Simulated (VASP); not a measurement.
## HBr: single point with PBEsol

HBr:

```
CELL_PARAMETERS angstrom
3.06000 -2.72000 0.00000
3.06000 2.72000 0.00000
0.00000 0.00000 5.61400
ATOMIC_POSITIONS crystal
H 0.92500 0.07500 0.82100
H 0.07500 0.92500 0.32100
Br 0.83272 0.16728 0.00000
Br 0.25000 0.75000 0.50000
```

The cell isn't the ideal one: atom 3 (Br) moved by (-0.450, +0.000) A along y and z.

```yaml
Program: VASP 6.6.1
Task: single point
Functional: PBEsol
Potentials_or_basis: VASP PAW PBE potentials, release 64 (H, Br)
Cutoff: 520 eV
k_mesh: 6 × 6 × 4
Occupations: gaussian, width 0.05 eV
Spin: no spin polarisation
Dipole_correction: no
Further_INCAR_settings: ALGO = Normal; EDIFF = 1e-06; NBANDS = 16
```

```yaml
Pressure: 13.2 GPa
Largest_force: 16.977 eV/Å
Band_gap_on_the_k_mesh: 5.09 eV, direct
```

Forces in eV/Å, atoms in the order of the input:
```
H     0.000  -7.682 -14.943
H     0.000   1.088  -1.368
Br    0.000   8.051  14.947
Br    0.000  -1.457   1.364
```

Stress tensor (GPa, compression positive):
```
 0.12  0.00  0.00
 0.00  9.81 10.71
 0.00 10.71 29.54
```

Levels at points of the mesh, in eV from the valence-band top:
```csv
k point,band 6,band 7,band 8,band 9,band 10,band 11
"(0.00, 0.00, 0.00)",-0.50,-0.38,0.00,5.09,6.61,7.71
"(0.50, 0.00, 0.00)",-1.04,-0.51,-0.21,7.17,8.17,8.26
"(0.50, 0.50, 0.00)",-1.20,-0.69,-0.57,5.73,6.96,7.44
"(0.00, 0.00, 0.50)",-0.57,-0.42,-0.07,6.40,7.32,7.95
"(0.50, 0.00, 0.50)",-0.86,-0.46,-0.10,6.09,7.14,8.34
"(0.50, 0.50, 0.50)",-1.26,-1.18,-0.72,6.44,7.70,8.70
```

It took 34 s on 1 thread of Intel(R) Xeon(R) Platinum 8488C (Sapphire Rapids), on a shared host, peak memory 0.21 GiB.

Caveat: the PAW data sets were made with another functional, which shifts forces and pressure a little.
